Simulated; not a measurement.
**Mg2Ge: the effect of functional**

The system is Mg2Ge.

```
Ge Mg
1.0
     0.00000    3.25155    3.25155
     3.25155    0.00000    3.25155
     3.25155    3.25155    0.00000
Ge Mg
1 2
Direct
  0.00000 0.00000 0.00000
  0.75000 0.75000 0.75000
  0.25000 0.25000 0.25000
```

The cell isn't the ideal one: volume scaled by 1.06.

Alike in all runs:

| Quantity | Value |
| --- | --- |
| Program | unnamed code |
| Task | single point |
| Potentials or basis | built-in PAW |
| k mesh | 7 × 7 × 7 |
| Occupations | fermi-dirac, width 0.05 eV |
| Spin | no spin polarisation |

Task: One run gave: gap on the mesh 0.32 eV; pressure -4.7 GPa. Which functional did it use?
A. LDA
B. PBEsol
C. r2SCAN

Result: A.

| functional | cutoff | gap on the mesh (eV) | pressure (GPa) |
| --- | --- | --- | --- |
| r2SCAN | 500 eV (not typed: the program's choice for these potentials) | 0.62 | -3.1 |
| LDA | 420 eV (not typed: the program's choice for these potentials) | 0.32 | -4.7 |
| PBEsol | 420 eV (not typed: the program's choice for these potentials) | 0.27 | -3.0 |

Caveats: odd divisions of the mesh miss points on the zone boundary, where band edges often lie, so the gap on the mesh can be too wide; the PAW data sets come from PBE, with cores solved anew for the run's functional, which leaves a small shift of forces and pressure.

A k mesh can miss the band edges.

Wall times with 3 atoms in the input: LDA single point, 1.6 s; PBEsol single point, 1.6 s; r2SCAN single point, 4.4 s. They ran on 2 threads of Arm Neoverse N1. Launch command: `dft run input.yaml --threads 2 --pin off --max-ram 5632MiB --backend cpu --events-out ev --progress --plain --runs-dir out`. Each time covers all that its run computed. The hosts were shared, so the times are rough. The program was a development build.
